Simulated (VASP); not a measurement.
InTe:

```
Te In
1.0
     0.00000    3.08000    3.08000
     3.08000    0.00000    3.08000
     3.08000    3.08000    0.00000
Te In
1 1
Direct
  0.50000 0.50000 0.50000
  0.00000 0.00000 0.00000
```

```yaml
Program: VASP 6.6.1
Task: relaxation of cell and atoms
Functional: PBE
Potentials_or_basis: VASP PAW PBE potentials, release 64 (Te_GW, In_d_GW)
Cutoff: 630 eV
k_mesh: 8 × 8 × 8
Occupations: fermi-dirac, width 0.05 eV
Spin: no spin polarisation
```

At the start: pressure 2.9 GPa; volume 29.22 Å³/atom.

Question: How do energy, volume and symmetry change on relaxing?

Answer: Over 3 steps the energy falls by 16.0 meV/atom and the volume is 31.10 Å³/atom (+6.4 %); space group Fm-3m (No. 225, to 0.05 Å).

Step by step:
| step | energy change (eV) | largest force (eV/Å) | pressure (GPa) | volume (Å³) |
| --- | --- | --- | --- | --- |
| 1 | 0.0000 | 0.0000 | 2.88 | 58.44 |
| 2 | -0.0308 | 0.0000 | -0.49 | 62.98 |
| 3 | -0.0321 | 0.0000 | 0.04 | 62.19 |

Final structure:
```xyz
2
Lattice="0.0000 3.1447 3.1447 3.1447 0.0000 3.1447 3.1447 3.1447 0.0000" Properties=species:S:1:pos:R:3 pbc="T T T"
Te    3.1447    3.1447    3.1447
In    0.0000    0.0000    0.0000
```

The PBE cell relaxation behind this (2 atoms in its input) took 3.4 min (wall time) on one MPI rank of Intel Xeon 6975P-C (Granite Rapids). Command: `mpirun -np 1 vasp_std > vasp.out`. The host was shared with other jobs.
